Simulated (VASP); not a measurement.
# MgSe in VASP: one cell, several levels of theory

Aim: gap, levels, forces and stress of MgSe in the database structure, under -1.7 % biaxial strain in x and y, free along z at fixed geometry. Runs: PBE, r2SCAN. The results are then set beside those of the unnamed code for the same cell.

Program: VASP 6.6.1. PAW datasets, plane waves. Spin-unpolarised throughout; all numbers are computed.

## Step 1: The structure to begin with

The cell comes from an earlier relaxation with r2SCAN in another program, then strained, with the atoms relaxed again.

Space group I-4m2 (No. 119), tetragonal; conventional cell a = 4.135 Å, c = 6.079 Å, 25.98 Å³ an atom. Near Mg stand 4 Se at 2.57 Å; near Se stand 4 Mg at 2.57 Å.

Structure file:

```
CELL_PARAMETERS angstrom
0.00000 2.92388 3.03927
2.92388 0.00000 3.03927
2.92388 2.92388 0.00000
ATOMIC_POSITIONS crystal
Mg 0.00000 0.00000 0.00000
Se 0.25000 0.25000 0.25000
```

## Step 2: PBE

The input, INCAR:

```
ENCUT = 520.000000
SIGMA = 0.020000
EDIFF = 1.00e-07
GGA = PE
PREC = Accurate
IBRION = -1
ISIF = 2
ISMEAR = -1
NBANDS = 11
NELM = 120
NSW = 0
LASPH = .TRUE.
LCHARG = .TRUE.
LELF = .TRUE.
LWAVE = .FALSE.
LREAL = .FALSE.
```

The input, KPOINTS:

```
KPOINTS created by Atomic Simulation Environment
0
Gamma
8 8 8
0 0 0
```

The input, KPOINTS_OPT:

```
special points
6
Reciprocal
0.0000000000 0.0000000000 0.0000000000 1
-0.5000000000 -0.5000000000 0.0000000000 1
-0.3750000000 -0.3750000000 0.2500000000 1
-0.3750000000 0.0000000000 0.3750000000 1
0.0000000000 0.0000000000 0.5000000000 1
-0.5000000000 -0.2500000000 0.2500000000 1
```

The input, POSCAR:

```
Mg Se
 1.0000000000000000
     0.0000000000000000    2.9238825210999999    3.0392711870000002
     2.9238825210999999    0.0000000000000000    3.0392711870000002
     2.9238825210999999    2.9238825210999999    0.0000000000000000
 Mg  Se
   1   1
Cartesian
  0.0000000000000000  0.0000000000000000  0.0000000000000000
  1.4619412605499997  1.4619412605499997  1.5196355934999999
```

Potentials: the recommended PBE PAW datasets, 8 valence electrons in the neutral cell.

On the command line:

```sh
mpirun -np 1 vasp_std
```

Printed to the terminal (iteration lines stand in OSZICAR):

```text
POSCAR found type information on POSCAR MgSe
 POSCAR found :  2 types and       2 ions
 LDA part: xc-table for (Slater+PW92), standard interpolation
 POSCAR, INCAR and KPOINTS ok, starting setup
 FFT: planning ... GRIDC
 FFT: planning ... GRID_SOFT
 FFT: planning ... GRID
 WAVECAR not read
 entering main loop
 Start KPOINTS_OPT (optional k-point list driver)
k-point batch [1-6\6]
```

OSZICAR:

```text
N       E                     dE             d eps       ncg     rms          rms(c)
DAV:   1     0.246992321804E+02    0.24699E+02   -0.33774E+03  1322   0.573E+02
DAV:   2    -0.603275912973E+01   -0.30732E+02   -0.29297E+02  1528   0.920E+01
DAV:   3    -0.784577638703E+01   -0.18130E+01   -0.18106E+01  1612   0.250E+01
DAV:   4    -0.785791435620E+01   -0.12138E-01   -0.12137E-01  1498   0.242E+00
DAV:   5    -0.785801870237E+01   -0.10435E-03   -0.10435E-03  1624   0.223E-01    0.300E+00
DAV:   6    -0.753694024601E+01    0.32108E+00   -0.66792E-01  1379   0.290E+00    0.183E+00
DAV:   7    -0.750217961905E+01    0.34761E-01   -0.25635E-01  1511   0.194E+00    0.103E+00
DAV:   8    -0.750757933520E+01   -0.53997E-02   -0.14282E-02  1430   0.623E-01    0.372E-01
DAV:   9    -0.750732717340E+01    0.25216E-03   -0.53155E-04  1543   0.110E-01    0.193E-01
DAV:  10    -0.750743485842E+01   -0.10769E-03   -0.51329E-04  1427   0.956E-02    0.268E-02
DAV:  11    -0.750744454182E+01   -0.96834E-05   -0.60332E-05  1556   0.306E-02    0.269E-02
DAV:  12    -0.750744619791E+01   -0.16561E-05   -0.66553E-06  1550   0.112E-02    0.238E-03
DAV:  13    -0.750744624282E+01   -0.44906E-07   -0.10919E-07  1554   0.176E-03
   1 F= -.75074462E+01 E0= -.75074462E+01  d E =-.398480E-11
       N       E                     dE             ncg
DAV:   1     0.104297167388E+04   -0.14083E+04      140
DAV:   2     0.879980820580E+03   -0.16299E+03      169
DAV:   3     0.871618753333E+03   -0.83621E+01      159
DAV:   4     0.871565441883E+03   -0.53311E-01      164
DAV:   5     0.871564986638E+03   -0.45524E-03      164
DAV:   6     0.871564980417E+03   -0.62211E-05      158
DAV:   7     0.871564980296E+03   -0.12085E-06      156
DAV:   8     0.871564980294E+03   -0.22546E-08      146
```

The lines after F= are the extra pass for the points of KPOINTS_OPT, at fixed density; their E is not a total energy.

Parts of OUTCAR:

```text
k-points           NKPTS =     59   k-points in BZ     NKDIM =     59   number of bands    NBANDS=     11

   NELECT =       8.0000    total number of electrons

   dimension x,y,z NGX =    32 NGY =   32 NGZ =   32
   dimension x,y,z NGXF=    64 NGYF=   64 NGZF=   64

  energy-cutoff  :      520.00
  volume of cell :       51.97
      direct lattice vectors                 reciprocal lattice vectors
     0.000000000  2.923882521  3.039271187    -0.171005503  0.171005503  0.164513125
     2.923882521  0.000000000  3.039271187     0.171005503 -0.171005503  0.164513125
     2.923882521  2.923882521  0.000000000     0.171005503  0.171005503 -0.164513125

 k-points in reciprocal lattice and weights: KPOINTS created by Atomic Simulation Env
   0.00000000  0.00000000  0.00000000       0.002
   0.12500000  0.00000000  0.00000000       0.016
   0.25000000  0.00000000  0.00000000       0.016
   0.37500000  0.00000000  0.00000000       0.016
   0.50000000  0.00000000  0.00000000       0.008
   0.12500000  0.12500000  0.00000000       0.004
   0.25000000  0.12500000  0.00000000       0.016
   0.37500000  0.12500000  0.00000000       0.016
[... 51 more k-points ...]

 E-fermi :   1.2020

 k-point     1 :       0.0000    0.0000    0.0000
  band No.  band energies     occupation
      1     -10.8983      2.00000
      2       0.6642      2.00000
      3       0.7797      2.00000
      4       0.7797      2.00000
      5       3.4240      0.00000
      6       7.8753      0.00000
      7       7.8963      0.00000
      8       7.8963      0.00000
      9      10.7045      0.00000
     10      11.3865      0.00000
     11      12.4863      0.00000

 k-point     2 :       0.1250    0.0000    0.0000
  band No.  band energies     occupation
      1     -10.8236      2.00000
      2      -0.0395      2.00000
      3       0.6324      2.00000
      4       0.7293      2.00000
      5       4.1657      0.00000
      6       7.7105      0.00000
      7       8.0519      0.00000
      8       8.0856      0.00000
      9      10.2458      0.00000
     10      10.7662      0.00000
     11      12.4893      0.00000

 k-point     3 :       0.2500    0.0000    0.0000
  band No.  band energies     occupation
      1     -10.6317      2.00000
      2      -1.2513      2.00000
      3       0.4693      2.00000
      4       0.6162      2.00000
      5       4.9581      0.00000
      6       7.8487      0.00000
      7       8.1267      0.00000
      8       8.2575      0.00000
      9      10.4239      0.00000
     10      10.5707      0.00000
     11      11.7088      0.00000

 k-point     4 :       0.3750    0.0000    0.0000
  band No.  band energies     occupation
      1     -10.4200      2.00000
      2      -2.1643      2.00000
      3       0.3234      2.00000
      4       0.5136      2.00000
      5       5.0350      0.00000
      6       7.6869      0.00000
      7       8.0127      0.00000
      8       8.7288      0.00000
      9      11.5579      0.00000
     10      11.6878      0.00000
     11      11.9704      0.00000

 k-point     5 :       0.5000    0.0000    0.0000
  band No.  band energies     occupation
      1     -10.3252      2.00000
      2      -2.5031      2.00000
      3       0.2667      2.00000
      4       0.4736      2.00000
      5       4.9812      0.00000
      6       7.5458      0.00000
      7       7.8649      0.00000
      8       8.9735      0.00000
      9      12.3596      0.00000
     10      13.3989      0.00000
     11      13.7180      0.00000

 k-point     6 :       0.1250    0.1250    0.0000
  band No.  band energies     occupation
      1     -10.8040      2.00000
      2      -0.1070      2.00000
      3       0.5943      2.00000
      4       0.5943      2.00000
      5       4.3988      0.00000
      6       7.3326      0.00000
      7       8.3496      0.00000
      8       8.3496      0.00000
      9       9.1601      0.00000
     10      11.6266      0.00000
     11      13.3752      0.00000

 k-point     7 :       0.2500    0.1250    0.0000
  band No.  band energies     occupation
      1     -10.6549      2.00000
      2      -0.9707      2.00000
      3       0.3872      2.00000
      4       0.4303      2.00000
      5       5.2299      0.00000
      6       7.1204      0.00000
      7       8.0281      0.00000
      8       8.7391      0.00000
      9       9.4642      0.00000
     10      11.5628      0.00000
     11      13.0154      0.00000

 k-point     8 :       0.3750    0.1250    0.0000
  band No.  band energies     occupation
      1     -10.4478      2.00000
      2      -1.8619      2.00000
      3       0.0944      2.00000
      4       0.3329      2.00000
      5       5.5723      0.00000
      6       7.0831      0.00000
      7       8.2668      0.00000
      8       8.6259      0.00000
      9      10.7671      0.00000
     10      12.3298      0.00000
     11      12.4930      0.00000

 k-point     9 :       0.5000    0.1250    0.0000
  band No.  band energies     occupation
      1     -10.3053      2.00000
      2      -2.3532      2.00000
      3      -0.1478      2.00000
      4       0.3476      2.00000
      5       5.5869      0.00000
      6       6.9261      0.00000
      7       8.3072      0.00000
      8       9.2204      0.00000
      9      11.7916      0.00000
     10      13.0879      0.00000
     11      13.3522      0.00000

 k-point    10 :      -0.3750    0.1250    0.0000
  band No.  band energies     occupation
      1     -10.3303      2.00000
      2      -2.2585      2.00000
      3      -0.2270      2.00000
      4       0.4650      2.00000
      5       5.6352      0.00000
      6       7.1446      0.00000
      7       8.2108      0.00000
      8       8.9246      0.00000
      9      11.3510      0.00000
     10      12.1721      0.00000
     11      13.6426      0.00000

 k-point    11 :      -0.2500    0.1250    0.0000
  band No.  band energies     occupation
      1     -10.5034      2.00000
      2      -1.6168      2.00000
      3      -0.0986      2.00000
      4       0.6274      2.00000
      5       5.6219      0.00000
      6       7.5284      0.00000
      7       8.0016      0.00000
      8       8.3711      0.00000
      9       9.9383      0.00000
     10      11.9908      0.00000
     11      12.6443      0.00000

 k-point    12 :      -0.1250    0.1250    0.0000
  band No.  band energies     occupation
      1     -10.7053      2.00000
      2      -0.7059      2.00000
      3       0.2346      2.00000
      4       0.7424      2.00000
      5       4.9626      0.00000
      6       7.3639      0.00000
      7       8.2660      0.00000
      8       8.3225      0.00000
      9       9.8093      0.00000
     10      10.9205      0.00000
     11      12.9134      0.00000

 k-point    13 :       0.2500    0.2500    0.0000
  band No.  band energies     occupation
      1     -10.5618      2.00000
      2      -1.2331      2.00000
      3       0.2036      2.00000
      4       0.2036      2.00000
      5       5.3143      0.00000
      6       6.5357      0.00000
      7       8.2962      0.00000
      8       9.5152      0.00000
      9       9.5152      0.00000
     10      12.3438      0.00000
     11      15.0736      0.00000

 k-point    14 :       0.3750    0.2500    0.0000
  band No.  band energies     occupation
      1     -10.3976      2.00000
      2      -1.7606      2.00000
      3      -0.1609      2.00000
      4       0.0646      2.00000
      5       5.2994      0.00000
      6       6.6376      0.00000
      7       8.3044      0.00000
      8       9.8309      0.00000
      9      10.7965      0.00000
     10      13.0317      0.00000
     11      14.3161      0.00000

 k-point    15 :       0.5000    0.2500    0.0000
  band No.  band energies     occupation
      1     -10.2546      2.00000
      2      -2.0811      2.00000
      3      -0.7153      2.00000
      4       0.0747      2.00000
      5       5.4627      0.00000
      6       7.2568      0.00000
      7       8.5068      0.00000
      8       9.5004      0.00000
      9      11.5153      0.00000
     10      13.4842      0.00000
     11      14.3858      0.00000

 k-point    16 :      -0.3750    0.2500    0.0000
  band No.  band energies     occupation
      1     -10.2275      2.00000
      2      -2.0558      2.00000
      3      -1.0608      2.00000
      4       0.2287      2.00000
      5       5.8688      0.00000
      6       7.3696      0.00000
      7       8.9412      0.00000
      8       9.1352      0.00000
      9      11.2668      0.00000
     10      11.4352      0.00000
     11      14.2223      0.00000

[... the tables of k-points 17 to 59 left out ...]

  Total        0.6201090      0.6201090      0.3782754      0.0000000      0.0000000      0.0000000
  in kB       19.1187440     19.1187440     11.6627084      0.0000000      0.0000000      0.0000000
  external PRESSURE =      16.6333988 kB  Pullay stress =       0.0000000 kB

 POSITION                                       TOTAL-FORCE (eV/Angst)
 -----------------------------------------------------------------------------------
      0.00000      0.00000      0.00000        -0.000000     -0.000000      0.000000
      1.46194      1.46194      1.51964         0.000000      0.000000     -0.000000
 -----------------------------------------------------------------------------------
    total drift:                               -0.000000     -0.000000     -0.000000

  FREE ENERGIE OF THE ION-ELECTRON SYSTEM (eV)
  ---------------------------------------------------
  free  energy   TOTEN  =        -7.5074462428 eV

  energy  without entropy=       -7.5074462428  energy(sigma->0) =       -7.50744624
```

Hardware: 1 MPI rank of Intel Xeon Platinum 8488C, shared host.

The levels at the points of KPOINTS_OPT are read from vasprun.xml.

Near the gap, in eV above the top of the last filled band v; c is the band after it:

```tsv
point	v−1	v	c	c+1
Γ	0.00	0.00	2.64	7.10
X	-1.04	-1.04	3.45	5.06
U	-1.98	-0.81	4.38	6.58
K	-2.01	-0.99	4.22	6.27
L	-0.51	-0.31	4.20	6.77
W	-1.93	-1.45	5.25	7.17
```

PBE gives a direct gap of 2.64 eV at Γ. Pressure: 1.66 GPa; the forces vanish within 0.01 eV/Å.

The maps below are laid out on this run's own conventional cell (a, b, c = 4.135, 4.135, 6.079 Å).

Density in a lattice plane of the grid's cell (edges 4.13 and 6.08 Å, at 0.000 of the third edge), which holds Mg and Se.

Values in e/Å³, 12 rows by 8 columns:
```
 0.04  0.04  0.05  0.04  0.04  0.04  0.05  0.04
 0.07  0.06  0.04  0.02  0.01  0.02  0.04  0.06
 0.06  0.05  0.03  0.01  0.01  0.01  0.03  0.05
 0.04  0.03  0.02  0.02  0.01  0.02  0.02  0.03
 0.02  0.02  0.02  0.03  0.04  0.03  0.02  0.02
 0.01  0.02  0.05  0.10  0.13  0.10  0.05  0.02
 0.02  0.04  0.14  0.36  0.53  0.36  0.14  0.04
 0.04  0.08  0.33  0.78  0.69  0.78  0.33  0.08
 0.06  0.14  0.52  0.72 -0.22  0.72  0.52  0.14
 0.07  0.15  0.45  0.87  0.69  0.87  0.45  0.15
 0.04  0.09  0.24  0.43  0.53  0.43  0.24  0.09
 0.02  0.04  0.09  0.12  0.13  0.12  0.09  0.04
```
Columns run along the first of these edges and rows up along the second, over one cell in 8 and 12 even steps from the bottom left corner. Atoms in the plane (fractional): Mg at (0.00, 0.00), Se at (0.50, 0.25).

ELF in the same plane.

Ten even steps from '0' (0.00) to '9' (0.90):
```
0000123333321000
0000000111000000
1111000000000111
1111000000000111
1110000000000011
0000000000000000
0000000000000000
0000000010000000
0000012333210000
0000135676531000
0002467888764200
0024689999986420
0136889989988631
0157898767898751
1268998535899862
1379999767999973
1379999989999973
0169999999999961
0047899888998740
0002567777765200
```
Columns run along the first of these edges and rows up along the second, over one cell in 16 and 20 even steps from the bottom left corner. Atoms in the plane (fractional): Mg at (0.00, 0.00), Se at (0.50, 0.25).

Both are smooth fields of the valence electrons: close to the nuclei they are not physical.

Maxima of ELF outside the ion cores: 0.90 on the Se–Mg line, 1.1 Å from Se.

[end of part 1 of 2]

Wall-clock times with 2 atoms in the input: PBE single point, 26 s; r2SCAN single point, 70 s. They ran on one MPI rank of Intel Xeon Platinum 8488C. This isn't a like-for-like benchmark. The machines were shared, so the times are rough.
